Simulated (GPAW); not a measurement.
# InTe (Fm-3m) in GPAW: single point with BLYP

Aim: the single point of InTe with BLYP.

Program: GPAW 26.7.0. These are calculated values, not measurements. Logs are shortened: lines on timing, memory, paths and dates and some standing lists are left out, and cuts for length are marked. The log counts tension as positive stress, the text compression.

## (1) The structure

Symmetry: Fm-3m, No. 225, cubic system. Conventional cell: a = 6.160 Å, b = 6.160 Å, c = 6.160 Å, α = 90.00°, β = 90.00°, γ = 90.00°. Around Te (site symmetry m-3m) lie 6 In at 3.08 Å. In (site symmetry m-3m) is surrounded by 6 Te at 3.08 Å.

## (2) Single point, BLYP

The input, run.py:

```python
from ase.io import read
from gpaw import PW, setup_paths
from gpaw.dft import DFT

setup_paths.insert(0, '.')

atoms = read('POSCAR')

dft = DFT(atoms,
          mode=PW(600),
          xc='BLYP',
          kpts={'size': (8, 8, 8), 'gamma': True},
          occupations={'name': 'improved-tetrahedron-method'},
          nbands=18,
          convergence={'density': 1e-05, 'energy': 1e-05},
          mixer={'backend': 'pulay', 'beta': 0.25, 'nmaxold': 5, 'weight': 1.0},
          maxiter=60,
          txt='gpaw.txt')
print(f'Energy: {dft.calculate_energy():.6f} eV')
print('Forces (eV/A):')
print(dft.calculate_forces().round(4))
print('Stress (eV/A^3):', dft.calculate_stress().round(6))
dft.write_gpw_file('gs.gpw')
```

The input, POSCAR:

```
InTe
1.0
    0.0000000000      3.0800000000      3.0800000000
    3.0800000000      0.0000000000      3.0800000000
    3.0800000000      3.0800000000      0.0000000000
Te In
1 1
Direct
    0.5000000000      0.5000000000      0.5000000000
    0.0000000000      0.0000000000      0.0000000000
```

Potentials or basis: PAW data sets generated in the run's folder for this functional, pw.

Command:

```sh
> gpaw-setup -f BLYP In Te
> OMP_NUM_THREADS=1 python run.py
```

gpaw.txt:

```text
Diagonalizing LCAO Hamiltonian
Converting LCAO to pw mode

                Te

       In

Atoms  # Å, Bohr magnetons
|   | symbol |        x |        y |        z |    initial magnetic moments |
|---|--------|----------|----------|----------|-----------------------------|
| 0 |     Te | 3.080000 | 3.080000 | 3.080000 | ( 0.0000,  0.0000,  0.0000) |
| 1 |     In | 0.000000 | 0.000000 | 0.000000 | ( 0.0000,  0.0000,  0.0000) |

Unit cell  # Å
| periodic |        x |        y |        z |  lengths |    angles |
|----------|----------|----------|----------|----------|-----------|
|      yes | 0.000000 | 3.080000 | 3.080000 | 4.355778 | 60.000000 |
|      yes | 3.080000 | 0.000000 | 3.080000 | 4.355778 | 60.000000 |
|      yes | 3.080000 | 3.080000 | 0.000000 | 4.355778 | 60.000000 |

Number of symmetries: 48
Symmetry operations  # r_c * U_cc + t_c -> r_c
|    | kind |            matrix            |
|----|------|------------------------------|
|  0 |  σ   |  1, 0, 0,  1, 0,-1,  1,-1, 0 |
|  1 |  C2  |  1, 0, 0,  1,-1, 0,  1, 0,-1 |
|  2 |  E   |  1, 0, 0,  0, 1, 0,  0, 0, 1 |
|  3 |  σ   |  1, 0, 0,  0, 0, 1,  0, 1, 0 |
|  4 |  C4  |  1, 0,-1,  1, 0, 0,  1,-1, 0 |
|  5 |  S6  |  1, 0,-1,  1,-1, 0,  1, 0, 0 |
|  6 |  σ   |  1, 0,-1,  0, 1,-1,  0, 0,-1 |
|  7 |  C3  |  1, 0,-1,  0, 0,-1,  0, 1,-1 |
|  8 |  S6  |  1,-1, 0,  1, 0, 0,  1, 0,-1 |
|  9 |  C4  |  1,-1, 0,  1, 0,-1,  1, 0, 0 |
| 10 |  C3  |  1,-1, 0,  0,-1, 1,  0,-1, 0 |
| 11 |  σ   |  1,-1, 0,  0,-1, 0,  0,-1, 1 |
| 12 |  σ   |  0, 1, 0,  1, 0, 0,  0, 0, 1 |
| 13 |  C4  |  0, 1, 0,  0, 1,-1, -1, 1, 0 |
| 14 |  C3  |  0, 1, 0,  0, 0, 1,  1, 0, 0 |
| 15 |  S6  |  0, 1, 0, -1, 1, 0,  0, 1,-1 |
| 16 |  C2  |  0, 1,-1,  1, 0,-1,  0, 0,-1 |
| 17 |  σ   |  0, 1,-1,  0, 1, 0, -1, 1, 0 |
| 18 |  S4  |  0, 1,-1,  0, 0,-1,  1, 0,-1 |
| 19 |  C4  |  0, 1,-1, -1, 1, 0,  0, 1, 0 |
| 20 |  C3  |  0, 0, 1,  1, 0, 0,  0, 1, 0 |
| 21 |  σ   |  0, 0, 1,  0, 1, 0,  1, 0, 0 |
| 22 |  S6  |  0, 0, 1,  0,-1, 1, -1, 0, 1 |
| 23 |  C4  |  0, 0, 1, -1, 0, 1,  0,-1, 1 |
| 24 |  S4  |  0, 0,-1,  1, 0,-1,  0, 1,-1 |
| 25 |  C3  |  0, 0,-1,  0, 1,-1,  1, 0,-1 |
| 26 |  C2  |  0, 0,-1,  0,-1, 0, -1, 0, 0 |
| 27 |  S6  |  0, 0,-1, -1, 0, 0,  0,-1, 0 |
| 28 |  S4  |  0,-1, 1,  1,-1, 0,  0,-1, 0 |
| 29 |  C4  |  0,-1, 1,  0, 0, 1, -1, 0, 1 |
| 30 |  C2  |  0,-1, 1,  0,-1, 0,  1,-1, 0 |
| 31 |  σ   |  0,-1, 1, -1, 0, 1,  0, 0, 1 |
| 32 |  C3  |  0,-1, 0,  1,-1, 0,  0,-1, 1 |
| 33 |  S6  |  0,-1, 0,  0, 0,-1, -1, 0, 0 |
| 34 |  S4  |  0,-1, 0,  0,-1, 1,  1,-1, 0 |
| 35 |  C2  |  0,-1, 0, -1, 0, 0,  0, 0,-1 |
| 36 |  C2  | -1, 1, 0,  0, 1, 0,  0, 1,-1 |
| 37 |  S6  | -1, 1, 0,  0, 1,-1,  0, 1, 0 |
| 38 |  S4  | -1, 1, 0, -1, 0, 1, -1, 0, 0 |
| 39 |  C3  | -1, 1, 0, -1, 0, 0, -1, 0, 1 |
| 40 |  S6  | -1, 0, 1,  0, 0, 1,  0,-1, 1 |
| 41 |  C2  | -1, 0, 1,  0,-1, 1,  0, 0, 1 |
| 42 |  C3  | -1, 0, 1, -1, 1, 0, -1, 0, 0 |
| 43 |  S4  | -1, 0, 1, -1, 0, 0, -1, 1, 0 |
| 44 |  C2  | -1, 0, 0,  0, 0,-1,  0,-1, 0 |
| 45 |  i   | -1, 0, 0,  0,-1, 0,  0, 0,-1 |
| 46 |  σ   | -1, 0, 0, -1, 1, 0, -1, 0, 1 |
| 47 |  C2  | -1, 0, 0, -1, 0, 1, -1, 1, 0 |

BZ-sampling:
  Number of BZ points: 512
  Number of IBZ points: 29

  Monkhorst-Pack size: [8, 8, 8]
  Monkhorst-Pack shift: [0.0625, 0.0625, 0.0625]

K-points  # in reciprocal-cell coordinates
|     |                                coordinates |     weight |
|-----|--------------------------------------------|------------|
|   0 | (  0.00000000,   0.00000000,   0.00000000) | 0.00195312 |
|   1 | (  0.12500000,   0.12500000,   0.00000000) | 0.01171875 |
|   2 | (  0.12500000,   0.12500000,   0.12500000) | 0.01562500 |
|   3 | (  0.25000000,   0.12500000,   0.12500000) | 0.02343750 |
|   4 | (  0.25000000,   0.25000000,   0.00000000) | 0.01171875 |
|   5 | (  0.25000000,   0.25000000,   0.12500000) | 0.04687500 |
|   6 | (  0.25000000,   0.25000000,   0.25000000) | 0.01562500 |
|   7 | (  0.37500000,   0.25000000,  -0.37500000) | 0.04687500 |
|   8 | (  0.37500000,   0.25000000,   0.12500000) | 0.04687500 |
|   9 | (  0.37500000,   0.25000000,   0.25000000) | 0.04687500 |
| ... |                                            |            |
|  28 | (  0.50000000,   0.50000000,   0.50000000) | 0.00781250 |

Plane wave coefficients: 1964
Cutoff: 600.0 eV

Spin-components: 1 (collinear spins)
Bands:           18
Projectors:      11
Spin-degeneracy: 2
Datatype:        complex128

Density:
  Valence electrons: 19.0
  Components: 1
  Grid points: [25 25 25]
  Charge: 0.0  # |e|

Potential:
  Grid points: [25 25 25]

species:
  Te:
    name:    Tellurium
    Z:       52.0
    valence: 6
    core:    46
    charge:  0.0  # [|e|]
    compensation charges:
      type: gauss
      rc: 0.36  # [Å]
      lmax: 2
    cutoffs:
      filter: 2.09  # [Å]
      core: 3.17  # [Å]
    projectors
    | kind |    occ | energy [eV] | rcut [Å] |
    |------|--------|-------------|----------|
    |   5s |  2.000 |     -14.974 |    1.180 |
    |   5p |  4.000 |      -5.797 |    1.196 |
    |    s |        |      12.238 |    1.180 |
    |    p |        |      21.414 |    1.196 |
    |    d |        |       0.000 |    1.238 |

    Using partial waves for Te as LCAO basis

  In:
    name:    Indium
    Z:       49.0
    valence: 13
    core:    36
    charge:  0.0  # [|e|]
    compensation charges:
      type: gauss
      rc: 0.36  # [Å]
      lmax: 2
    cutoffs:
      filter: 2.09  # [Å]
      core: 2.48  # [Å]
    projectors
    | kind |    occ | energy [eV] | rcut [Å] |
    |------|--------|-------------|----------|
    |   5s |  2.000 |      -8.153 |    1.185 |
    |   5p |  1.000 |      -2.464 |    1.244 |
    |   4d | 10.000 |     -18.419 |    1.148 |
    |    s |        |      19.059 |    1.185 |
    |    p |        |      24.748 |    1.244 |
    |    d |        |       8.793 |    1.148 |

    Using partial waves for In as LCAO basis

Reference energy: -344800.624735  # eV

eigensolver:
  PPCG
  Converge bands: occupied
  niter=2

density mixing:
  Pulay-Mixer
  Linear mixing parameters: 0.25
  Old densities: 5
  No metric

occupation numbers:
  TetrahedronMethod(rcell=[[-0.16233766233766234, 0.16233766233766234, 0.16233766233766234], [0.16233766233766234, -0.16233766233766234, 0.16233766233766234], [0.16233766233766234, 0.16233766233766234, -0.16233766233766234]], size=[8, 8, 8], bz2ibzmap=[15, 14, 13, 12, 25, 11, 10, 23, 14, 9, 8, 13, 21, 19, 7, 22, 13, 8, 9, 14, 22, 7, 19, 21, 12, 13, 14, 15, 23, 10, 11, 25, 25, 21, 22, 23, 27, 18, 19, 20, 11, 19, 7, 10, 18, 10, 7, 19, 10, 7, 19, 11, 19, 7, 10, 18, 23, 22, 21, 25, 20, 19, 18, 27, 14, 9, 8, 13, 21, 19, 7, 22, 9, 6, 5, 4, 13, 26, 10, 17, 8, 5, 3, 5, 8, 22, 18, 22, 13, 4, 5, 6, 9, 17, 10, 26, 21, 13, 8, 9, 14, 22, 7, 19, 19, 26, 22, 17, 22, 26, 19, 16, 7, 10, 18, 10, 7, 19, 11, 19, 22, 17, 22, 26, 19, 16, 19, 26, 13, 8, 9, 14, 22, 7, 19, 21, 8, 5, 3, 5, 8, 22, 18, 22, 9, 3, 2, 1, 5, 14, 27, 23, 14, 5, 1, 2, 3, 9, 23, 27, 22, 8, 5, 3, 5, 8, 22, 18, 7, 22, 14, 9, 8, 13, 21, 19, 19, 18, 27, 23, 22, 21, 25, 20, 21, 22, 23, 27, 18, 19, 20, 25, 12, 13, 14, 15, 23, 10, 11, 25, 13, 4, 5, 6, 9, 17, 10, 26, 14, 5, 1, 2, 3, 9, 23, 27, 15, 6, 2, 0, 2, 6, 15, 28, 23, 9, 3, 2, 1, 5, 14, 27, 10, 17, 9, 6, 5, 4, 13, 26, 11, 10, 23, 15, 14, 13, 12, 25, 25, 26, 27, 28, 27, 26, 25, 24, 25, 21, 22, 23, 27, 18, 19, 20, 21, 13, 8, 9, 14, 22, 7, 19, 22, 8, 5, 3, 5, 8, 22, 18, 23, 9, 3, 2, 1, 5, 14, 27, 27, 14, 5, 1, 2, 3, 9, 23, 18, 22, 8, 5, 3, 5, 8, 22, 19, 7, 22, 14, 9, 8, 13, 21, 20, 19, 18, 27, 23, 22, 21, 25, 11, 19, 7, 10, 18, 10, 7, 19, 19, 26, 22, 17, 22, 26, 19, 16, 7, 22, 14, 9, 8, 13, 21, 19, 10, 17, 9, 6, 5, 4, 13, 26, 18, 22, 8, 5, 3, 5, 8, 22, 10, 26, 13, 4, 5, 6, 9, 17, 7, 19, 21, 13, 8, 9, 14, 22, 19, 16, 19, 26, 22, 17, 22, 26, 10, 7, 19, 11, 19, 7, 10, 18, 7, 10, 18, 10, 7, 19, 11, 19, 19, 18, 27, 23, 22, 21, 25, 20, 11, 10, 23, 15, 14, 13, 12, 25, 19, 7, 22, 14, 9, 8, 13, 21, 7, 19, 21, 13, 8, 9, 14, 22, 10, 11, 25, 12, 13, 14, 15, 23, 18, 19, 20, 25, 21, 22, 23, 27, 23, 22, 21, 25, 20, 19, 18, 27, 22, 17, 22, 26, 19, 16, 19, 26, 21, 22, 23, 27, 18, 19, 20, 25, 25, 26, 27, 28, 27, 26, 25, 24, 20, 19, 18, 27, 23, 22, 21, 25, 19, 16, 19, 26, 22, 17, 22, 26, 18, 19, 20, 25, 21, 22, 23, 27, 27, 26, 25, 24, 25, 26, 27, 28], parallel_layout=<1x1x1>)

poisson solver:
  ecut: 4800.0  # eV

xc functional:
  name: BLYP with 2 nearest neighbor stencil

convergence criteria:
- Maximum integral of absolute [dens]ity change: 1e-05 electrons / valence electron
- Maximum [total energy] change in last 3 cyles: 1e-05 eV / valence electron
- Maximum integral of absolute [eigenst]ate change: 4e-08 eV^2 / valence electron
maximum number of iterations: 60

SCF iterations
|iter     | |      energy | eigst |  dens |
|---------|-|-------------|-------|-------|
|iter:   1| |   -5.218861 | -0.29 |       |
|iter:   2| |   -5.165392 | -2.12 | -1.38 |
|iter:   3| |   -5.161676 | -2.78 | -1.58 |
|iter:   4| |   -5.165258 | -3.64 | -1.89 |
|iter:   5| |   -5.165178 | -5.36 | -2.77 |
|iter:   6| |   -5.165176c| -5.62 | -3.09 |
|iter:   7| |   -5.165176c| -6.87 | -3.76 |
|iter:   8| |   -5.165176c| -7.60c| -4.59 |
|iter:   9| |   -5.165176c| -7.85c| -4.78 |
|iter:  10| |   -5.165176c| -7.83c| -5.06c|
SCF steps: 10
Energy contributions relative to reference atoms: (reference = -344800.624735)

Energy contributions:
  Kinetic:          29.796708
  Coulomb:         -27.443954
  Zero:              0.308453
  External:          0.000000
  Xc:               -7.826383
  Entropy:           0.000000
  Spinorbit:         0.000000
  ----------------------------
  Free energy:      -5.165176
  Extrapolated:     -5.165176

Forces  # eV/Ang
|        x |       y |       z |
|----------|---------|---------|
|  0.00000 | 0.00000 | 0.00000 |  # Te   0
| -0.00000 | 0.00000 | 0.00000 |  # In   1

Stress tensor  # eV/Ang^3
|         x |         y |         z |
|-----------|-----------|-----------|
| -0.040989 |  0.000000 |  0.000000 |
|  0.000000 | -0.040989 | -0.000000 |
|  0.000000 | -0.000000 | -0.040989 |

Writing to gs.gpw (mode='')

  __  _  _
 | _ |_)|_||  |
 |__||  | ||/\| - 26.7.0

Input parameters:
  mode=PW(ecut=600.0),
  convergence={'density': 1e-05, 'energy': 1e-05},
  kpts=MonkhorstPack(size=(8, 8, 8), gamma=True),
  maxiter=60,
  mixer=Pulay(name='pulay', nmaxold=5, beta=0.25, weight=1.0, sigma=0.015, g_ss=None),
  nbands=18,
  occupations=Occupations(name='improved-tetrahedron-method'),
  xc=XC(name='BLYP')
# Writing to gs.gpw (mode='')
```

Run time: 16 s. Hardware: 1 thread of Arm Neoverse V2, shared host; peak memory 0.16 GiB.

Results:

```yaml
Free_energy: -5.1652 eV
Pressure: 6.6 GPa
Band_gap_on_the_k_mesh: none (metal or under the smearing width)
```

The run has no spin-orbit coupling, so splittings on Te are missing.
